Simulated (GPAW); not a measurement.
# BaAlSiH (P3m1) in GPAW: convergence with plane-wave cutoff (eV)

Aim: find how far plane-wave cutoff (eV) must go before the results for BaAlSiH settle, at LDA. This setting moves, with any that are tied to it; all else stays.

Program: GPAW 26.7.0. These are calculated values, not measurements. Logs are shortened: lines on timing, memory, paths and dates and some standing lists are left out, and cuts for length are marked. The log counts tension as positive stress, the text compression.

### Step 1. Starting point

The structure is trigonal, space group P3m1 (No. 156). The conventional cell has a = 4.334 Å, b = 4.334 Å, c = 5.263 Å, α = 90.00°, β = 90.00°, γ = 120.00°. Ba (site symmetry 3m) is surrounded by 3 H at 2.60 Å. Si (site symmetry 3m) is surrounded by 3 Al at 2.54 Å. Around Al (site symmetry 3m) lie 1 H at 1.74 Å. H (site symmetry 3m) has 1 Al at 1.74 Å as nearest neighbours.

The cell comes from a database or a generator and needn't be the stable form of this composition.

### Step 2. With plane-wave cutoff (eV) 200

run.py

```python
from ase.dft.bandgap import bandgap
from ase.io import read, write
from ase.units import GPa
from gpaw import GPAW, PW

atoms = read('POSCAR')

calc = GPAW(mode=PW(200),
            xc='LDA',
            kpts={'size': (6, 6, 4), 'gamma': True},
            occupations={'name': 'fermi-dirac', 'width': 0.05},
            nbands=20,
            convergence={'density': 1e-05, 'energy': 1e-05},
            maxiter=100,
            txt='gpaw.txt')
atoms.calc = calc
energy = atoms.get_potential_energy()
forces = atoms.get_forces()
stress = atoms.get_stress()
calc.write('gs.gpw')
write('result.traj', atoms)
print(f'Energy: {energy:.6f} eV')
print('Forces (eV/A):')
print(forces.round(4))
print('Stress (GPa):', (stress / GPa).round(3))
print('Fermi level:', round(calc.get_fermi_level(), 4), 'eV')
print(f'Gap: {bandgap(calc)[0]:.4f} eV, direct: {bandgap(calc, direct=True)[0]:.4f} eV')
```

POSCAR

```
BaAlSiH
1.0
    4.3342275204      0.0000000000      0.0000000000
   -2.1671137602      3.7535511384      0.0000000000
    0.0000000000      0.0000000000      5.2625520000
Ba Si Al H
1 1 1 1
Direct
    0.0000000000      0.0000000000      0.0004360000
    0.3333333333      0.6666666667      0.5423070000
    0.6666666667      0.3333333333      0.4652480000
    0.6666666667      0.3333333333      0.1349100000
```

Potentials or basis: the program's PAW data sets (release 1.2.1) made for this functional, pw.

On the command line:

```sh
$ OMP_NUM_THREADS=1 python run.py
```

gpaw.txt:

```text
__  _  _
 | _ |_)|_||  |
 |__||  | ||/\| - 26.7.0

Input parameters:
  mode=PW(ecut=200.0),
  convergence={'density': 1e-05, 'energy': 1e-05},
  kpts=MonkhorstPack(size=(6, 6, 4), gamma=True),
  maxiter=100,
  nbands=20,
  occupations=Occupations(name='fermi-dirac', width=0.05),
  xc=XC(name='LDA')

Diagonalizing LCAO Hamiltonian
Converting LCAO to pw mode

         Si
             Al

             H
       Ba

Atoms  # Å, Bohr magnetons
|   | symbol |         x |        y |        z |    initial magnetic moments |
|---|--------|-----------|----------|----------|-----------------------------|
| 0 |     Ba |  0.000000 | 0.000000 | 0.002294 | ( 0.0000,  0.0000,  0.0000) |
| 1 |     Si | -0.000000 | 2.502367 | 2.853919 | ( 0.0000,  0.0000,  0.0000) |
| 2 |     Al |  2.167114 | 1.251184 | 2.448392 | ( 0.0000,  0.0000,  0.0000) |
| 3 |      H |  2.167114 | 1.251184 | 0.709971 | ( 0.0000,  0.0000,  0.0000) |

Unit cell  # Å
| periodic |         x |        y |        z |  lengths |     angles |
|----------|-----------|----------|----------|----------|------------|
|      yes |  4.334228 | 0.000000 | 0.000000 | 4.334228 |  90.000000 |
|      yes | -2.167114 | 3.753551 | 0.000000 | 4.334228 |  90.000000 |
|      yes |  0.000000 | 0.000000 | 5.262552 | 5.262552 | 120.000000 |

Number of symmetries: 6
Symmetry operations  # r_c * U_cc + t_c -> r_c
|   | kind |            matrix            |
|---|------|------------------------------|
| 0 |  σ   |  1, 1, 0,  0,-1, 0,  0, 0, 1 |
| 1 |  E   |  1, 0, 0,  0, 1, 0,  0, 0, 1 |
| 2 |  C3  |  0, 1, 0, -1,-1, 0,  0, 0, 1 |
| 3 |  σ   |  0,-1, 0, -1, 0, 0,  0, 0, 1 |
| 4 |  σ   | -1, 0, 0,  1, 1, 0,  0, 0, 1 |
| 5 |  C3  | -1,-1, 0,  1, 0, 0,  0, 0, 1 |

BZ-sampling:
  Number of BZ points: 144
  Number of IBZ points: 24

  Monkhorst-Pack size: [6, 6, 4]
  Monkhorst-Pack shift: [0.08333333333333333, 0.08333333333333333, 0.125]

K-points  # in reciprocal-cell coordinates
|     |                                coordinates |     weight |
|-----|--------------------------------------------|------------|
|   0 | (  0.00000000,   0.00000000,   0.00000000) | 0.00694444 |
|   1 | (  0.00000000,   0.00000000,   0.25000000) | 0.01388889 |
|   2 | (  0.00000000,   0.00000000,   0.50000000) | 0.00694444 |
|   3 | (  0.16666667,   0.00000000,  -0.25000000) | 0.04166667 |
|   4 | (  0.16666667,   0.00000000,   0.00000000) | 0.04166667 |
|   5 | (  0.16666667,   0.00000000,   0.25000000) | 0.04166667 |
|   6 | (  0.16666667,   0.00000000,   0.50000000) | 0.04166667 |
|   7 | (  0.33333333,  -0.16666667,   0.00000000) | 0.04166667 |
|   8 | (  0.33333333,  -0.16666667,   0.25000000) | 0.08333333 |
|   9 | (  0.33333333,  -0.16666667,   0.50000000) | 0.04166667 |
| ... |                                            |            |
|  23 | (  0.50000000,   0.50000000,   0.50000000) | 0.02083333 |

Plane wave coefficients: 564
Cutoff: 200.0 eV

Spin-components: 1 (collinear spins)
Bands:           20
Projectors:      19
Spin-degeneracy: 2
Datatype:        complex128

Parallelization:
  kpt:    1
  domain: 1
  band:   1

Density:
  Valence electrons: 18.0
  Components: 1
  Grid points: [15 15 18]
  Charge: 0.0  # |e|

Potential:
  Grid points: [15 15 18]

species:
  Ba:
    name:    Barium
    Z:       56.0
    valence: 10
    core:    46
    charge:  0.0  # [|e|]
    compensation charges:
      type: gauss
      rc: 0.37  # [Å]
      lmax: 2
    cutoffs:
      filter: 2.06  # [Å]
      core: 2.33  # [Å]
    projectors
    | kind |    occ | energy [eV] | rcut [Å] |
    |------|--------|-------------|----------|
    |   5s |  2.000 |     -33.774 |    1.164 |
    |   6s |  2.000 |      -3.346 |    1.164 |
    |   5p |  6.000 |     -18.813 |    1.164 |
    |    p |        |       0.000 |    1.164 |
    |    d |        |       0.000 |    1.164 |
    |    d |        |      27.211 |    1.164 |

    Using partial waves for Ba as LCAO basis

  Si:
    name:    Silicon
    Z:       14.0
    valence: 4
    core:    10
    charge:  0.0  # [|e|]
    compensation charges:
      type: gauss
      rc: 0.33  # [Å]
      lmax: 2
    cutoffs:
      filter: 1.86  # [Å]
      core: 2.06  # [Å]
    projectors
    | kind |    occ | energy [eV] | rcut [Å] |
    |------|--------|-------------|----------|
    |   3s |  2.000 |     -10.878 |    1.058 |
    |   3p |  2.000 |      -4.162 |    1.058 |
    |    s |        |      16.334 |    1.058 |
    |    p |        |      23.049 |    1.058 |
    |    d |        |       0.000 |    1.058 |

    Using partial waves for Si as LCAO basis

  Al:
    name:    Aluminium
    Z:       13.0
    valence: 3
    core:    10
    charge:  0.0  # [|e|]
    compensation charges:
      type: gauss
      rc: 0.34  # [Å]
      lmax: 2
    cutoffs:
      filter: 1.91  # [Å]
      core: 2.36  # [Å]
    projectors
    | kind |    occ | energy [eV] | rcut [Å] |
    |------|--------|-------------|----------|
    |   3s |  2.000 |      -7.830 |    1.085 |
    |   3p |  1.000 |      -2.783 |    1.085 |
    |    s |        |      19.382 |    1.085 |
    |    p |        |      24.428 |    1.085 |
    |    d |        |       0.000 |    1.085 |

    Using partial waves for Al as LCAO basis

  H:
    name:    Hydrogen
    Z:       1.0
    valence: 1
    core:    0
    charge:  0.0  # [|e|]
    compensation charges:
      type: gauss
      rc: 0.15  # [Å]
      lmax: 2
    cutoffs:
      filter: 0.85  # [Å]
      core: 0.53  # [Å]
    projectors
    | kind |    occ | energy [eV] | rcut [Å] |
    |------|--------|-------------|----------|
    |   1s |  1.000 |      -6.353 |    0.476 |
    |    s |        |      20.858 |    0.476 |
    |    p |        |       0.000 |    0.476 |

    Using partial waves for H as LCAO basis

Reference energy: -235557.037001  # eV

eigensolver:
  PPCG
  Converge bands: occupied
  niter=2

density mixing:
  MSR1-Mixer
  Pratt-step length: 0.05
  Maximum mixing coefficient: 0.75
  Old densities: 10
  SVD Regularization: 0.005
  Good broyden scale: 1.0
  Trust region scale: 1.0
  Backstep threshold: 4.0
  History deletion threshold: 6.0
  Fourier metric: weight=20.0, sigma=0.015

occupation numbers:
  Fermi-Dirac:
    width: 0.0500  # eV

poisson solver:
  ecut: 1600.0  # eV

xc functional:
  name: None

convergence criteria:
- Maximum integral of absolute [dens]ity change: 1e-05 electrons / valence electron
- Maximum [total energy] change in last 3 cyles: 1e-05 eV / valence electron
- Maximum integral of absolute [eigenst]ate change: 4e-08 eV^2 / valence electron
maximum number of iterations: 100

SCF iterations
|iter     | |      energy | eigst |  dens |
|---------|-|-------------|-------|-------|
|iter:   1| |  -18.207470 | -0.29 |       |
|iter:   2| |  -18.087108 | -2.31 | -0.94 |
|iter:   3| |  -17.513177 | -1.95 | -0.98 |
|iter:   4| |  -17.489695 | -3.13 | -1.56 |
|iter:   5| |  -17.489087 | -4.63 | -2.19 |
|iter:   6| |  -17.489016 | -5.50 | -2.49 |
|iter:   7| |  -17.489010c| -6.60 | -3.27 |
|iter:   8| |  -17.489011c| -8.24c| -3.78 |
|iter:   9| |  -17.489011c| -7.81c| -4.17 |
|iter:  10| |  -17.489011c| -8.93c| -5.17c|

Converged in 10 steps
Energy contributions relative to reference atoms: (reference = -235557.037001)

Energy contributions:
  Kinetic:          20.038096
  Coulomb:         -16.612475
  Zero:              0.239957
  External:          0.000000
  Xc:              -21.154574
  Entropy:          -0.000028
  Spinorbit:         0.000000
  ----------------------------
  Free energy:     -17.489025
  Extrapolated:    -17.489011

dipole moment: (-12.700426, -22.873768, -31.964922)  # |e|*Ang

Fermi level: 6.014
Eigenvalues  # (at kpt = [0.000, 0.000, 0.000])
| band index |      eig [eV] | occ [0-2] |
|------------|---------------|-----------|
|          0 |       -21.701 |     2.000 |
|          1 |        -7.041 |     2.000 |
|          2 |        -6.674 |     2.000 |
|          3 |        -6.674 |     2.000 |
|          4 |        -3.034 |     2.000 |
|          5 |         1.676 |     2.000 |
|          6 |         4.865 |     2.000 |
|          7 |         5.192 |     2.000 |
|          8 |         5.192 |     2.000 |
|          9 |         6.935 |     0.000 |
|         10 |         8.783 |     0.000 |
|         11 |         8.783 |     0.000 |
|         12 |         9.719 |     0.000 |
|         13 |         9.719 |     0.000 |
|         14 |        10.014 |     0.000 |
|         15 |        10.014 |     0.000 |
|         16 |        10.115 |     0.000 |
|        ... |               |           |
|         19 |        12.869 |     0.000 |

Gap: 0.669 eV
Transition (v -> c):
  (s=0, k=2, n=8, [0.00, 0.00, 0.50]) -> (s=0, k=21, n=9, [0.50, 0.50, 0.00])
Direct/indirect transitions are different
Direct gap: 1.257 eV
Transition at: (s=0, k=21, n=8, [0.50, 0.50, 0.00])

Forces  # eV/Ang
|        x |       y |        z |
|----------|---------|----------|
|  0.00000 | 0.00000 |  0.02131 |  # Ba   0
|  0.00000 | 0.00000 |  0.01848 |  # Si   1
| -0.00000 | 0.00000 |  0.11576 |  # Al   2
|  0.00000 | 0.00000 | -0.15580 |  # H    3

Stress tensor  # eV/Ang^3
|         x |         y |        z |
|-----------|-----------|----------|
|  0.022906 | -0.000000 | 0.000000 |
| -0.000000 |  0.022906 | 0.000000 |
|  0.000000 |  0.000000 | 0.022293 |

# Writing to gs.gpw (mode='')
```

stdout:

```text
Energy: -17.489011 eV
Forces (eV/A):
[[ 0.      0.      0.0213]
 [ 0.      0.      0.0185]
 [-0.      0.      0.1158]
 [ 0.      0.     -0.1558]]
Stress (GPa): [ 3.67   3.67   3.572  0.     0.    -0.   ]
Fermi level: 6.0137 eV
Gap: 0.6690 eV, direct: 1.2565 eV
```

Wall time 7.4 s (1 thread of Arm Neoverse V1, shared host); peak memory 0.13 GiB.

What came out:

| Item | Value |
| --- | --- |
| Free energy | -17.4890 eV |
| Pressure | -3.6 GPa |
| Largest force | 0.156 eV/Å |
| Band gap on the k mesh | 0.67 eV, indirect (least direct gap 1.26 eV) |

### Step 3. With plane-wave cutoff (eV) 250

Edit run.py of step 2 so:

```diff
@@ -7,3 +7,3 @@
 
-calc = GPAW(mode=PW(200),
+calc = GPAW(mode=PW(250),
             xc='LDA',
```

POSCAR is that of step 2.

Potentials or basis: the program's PAW data sets (release 1.2.1) made for this functional, pw.

On the command line:

```sh
$ OMP_NUM_THREADS=1 python run.py
```

Wall time 7.8 s (1 thread of Arm Neoverse V1, shared host); peak memory 0.14 GiB.

What came out:

- Free energy: -17.6035 eV
- Pressure: -3.7 GPa
- Largest force: 0.119 eV/Å
- Band gap on the k mesh: 0.68 eV, indirect (least direct gap 1.26 eV)

### Step 4. With plane-wave cutoff (eV) 300

Edit run.py of step 3 so:

```diff
@@ -7,3 +7,3 @@
 
-calc = GPAW(mode=PW(250),
+calc = GPAW(mode=PW(300),
             xc='LDA',
```

POSCAR is that of step 3.

On the command line:

```sh
$ OMP_NUM_THREADS=1 python run.py
```

It took 12 s on 1 thread of Arm Neoverse V1, shared host; peak memory 0.15 GiB.

What came out:

```
Free energy            : -17.6700 eV
Pressure               : -3.5 GPa
Largest force          : 0.105 eV/Å
Band gap on the k mesh : 0.68 eV, indirect (least direct gap 1.25 eV)
```

### Step 5. With plane-wave cutoff (eV) 350

Edit run.py of step 4 so:

```diff
@@ -7,3 +7,3 @@
 
-calc = GPAW(mode=PW(300),
+calc = GPAW(mode=PW(350),
             xc='LDA',
```

POSCAR is that of step 4.

On the command line:

```sh
$ OMP_NUM_THREADS=1 python run.py
```

Run time: 12 s. Hardware: 1 thread of Arm Neoverse V1, shared host; peak memory 0.15 GiB.

Results:

* Free energy: -17.7019 eV
* Pressure: -3.4 GPa
* Largest force: 0.092 eV/Å
* Band gap on the k mesh: 0.69 eV, indirect (least direct gap 1.25 eV)

### Step 6. With plane-wave cutoff (eV) 400

Edit run.py of step 5 so:

```diff
@@ -7,3 +7,3 @@
 
-calc = GPAW(mode=PW(350),
+calc = GPAW(mode=PW(400),
             xc='LDA',
```

POSCAR is that of step 5.

Potentials or basis: the program's PAW data sets (release 1.2.1) made for this functional, pw.

On the command line:

```sh
$ OMP_NUM_THREADS=1 python run.py
```

It took 13 s on 1 thread of Arm Neoverse V1, shared host; peak memory 0.16 GiB.

What came out:

```
Free energy            : -17.7210 eV
Pressure               : -3.3 GPa
Largest force          : 0.087 eV/Å
Band gap on the k mesh : 0.69 eV, indirect (least direct gap 1.25 eV)
```

### Step 7. With plane-wave cutoff (eV) 500

Edit run.py of step 6 so:

```diff
@@ -7,3 +7,3 @@
 
-calc = GPAW(mode=PW(400),
+calc = GPAW(mode=PW(500),
             xc='LDA',
```

POSCAR is that of step 6.

On the command line:

```sh
$ OMP_NUM_THREADS=1 python run.py
```

It took 21 s on 1 thread of Arm Neoverse V1, shared host; peak memory 0.18 GiB.

It converged, with:

```
Free energy            : -17.7412 eV
Pressure               : -3.3 GPa
Largest force          : 0.082 eV/Å
Band gap on the k mesh : 0.69 eV, indirect (least direct gap 1.25 eV)
```

### Step 8. With plane-wave cutoff (eV) 600

Edit run.py of step 7 so:

```diff
@@ -7,3 +7,3 @@
 
-calc = GPAW(mode=PW(500),
+calc = GPAW(mode=PW(600),
             xc='LDA',
```

POSCAR is that of step 7.

On the command line:

```sh
$ OMP_NUM_THREADS=1 python run.py
```

It took 24 s on 1 thread of Arm Neoverse V1, shared host; peak memory 0.19 GiB.

It converged, with:

```
Free energy            : -17.7479 eV
Pressure               : -3.2 GPa
Largest force          : 0.080 eV/Å
Band gap on the k mesh : 0.69 eV, indirect (least direct gap 1.25 eV)
```

### Step 9. With plane-wave cutoff (eV) 800

Edit run.py of step 8 so:

```diff
@@ -7,3 +7,3 @@
 
-calc = GPAW(mode=PW(600),
+calc = GPAW(mode=PW(800),
             xc='LDA',
```

POSCAR is that of step 8.

Potentials or basis: the program's PAW data sets (release 1.2.1) made for this functional, pw.

On the command line:

```sh
$ OMP_NUM_THREADS=1 python run.py
```

Wall time 43 s (1 thread of Arm Neoverse V1, shared host); peak memory 0.23 GiB.

It converged, with:

```
Free energy            : -17.7518 eV
Pressure               : -3.2 GPa
Largest force          : 0.080 eV/Å
Band gap on the k mesh : 0.69 eV, indirect (least direct gap 1.25 eV)
```

### Step 10. With plane-wave cutoff (eV) 1000

Edit run.py of step 9 so:

```diff
@@ -7,3 +7,3 @@
 
-calc = GPAW(mode=PW(800),
+calc = GPAW(mode=PW(1000),
             xc='LDA',
```

POSCAR is that of step 9.

On the command line:

```sh
$ OMP_NUM_THREADS=1 python run.py
```

It took 46 s on 1 thread of Arm Neoverse V1, shared host; peak memory 0.28 GiB.

The run converged. Its results:

```yaml
Free_energy: -17.7526 eV
Pressure: -3.2 GPa
Largest_force: 0.080 eV/Å
Band_gap_on_the_k_mesh: 0.69 eV, indirect (least direct gap 1.25 eV)
```

### Step 11. The series at a glance

```csv
plane-wave cutoff (eV),"energy less the tightest run, at zero smearing (meV/atom)",pressure (GPa),largest force (eV/Å),gap on the mesh (eV),SCF cycles,CPU time (s),peak memory (GiB)
200,65.90,-3.64,0.156,0.669,10,7.4,0.13
250,37.29,-3.68,0.119,0.683,10,7.8,0.14
300,20.65,-3.48,0.105,0.683,10,12,0.15
350,12.68,-3.38,0.092,0.688,10,12,0.15
400,7.89,-3.34,0.087,0.689,10,13,0.16
500,2.85,-3.27,0.082,0.690,10,21,0.18
600,1.18,-3.23,0.080,0.691,10,24,0.19
800,0.22,-3.21,0.080,0.691,10,43,0.23
1000,0.00,-3.21,0.080,0.691,10,46,0.28
```

Against the tightest run, the energy stays within 1 meV/atom from 800 on; the pressure stays within 0.1 GPa from 500 on; the largest force stays within 0.005 eV/Å from 500 on; the gap on the mesh stays within 0.01 eV from 250 on. The tightest run that finished is the yardstick and may itself not be fully converged.

Caveats: spin-orbit coupling is left out, which moves the levels of the heavy elements.
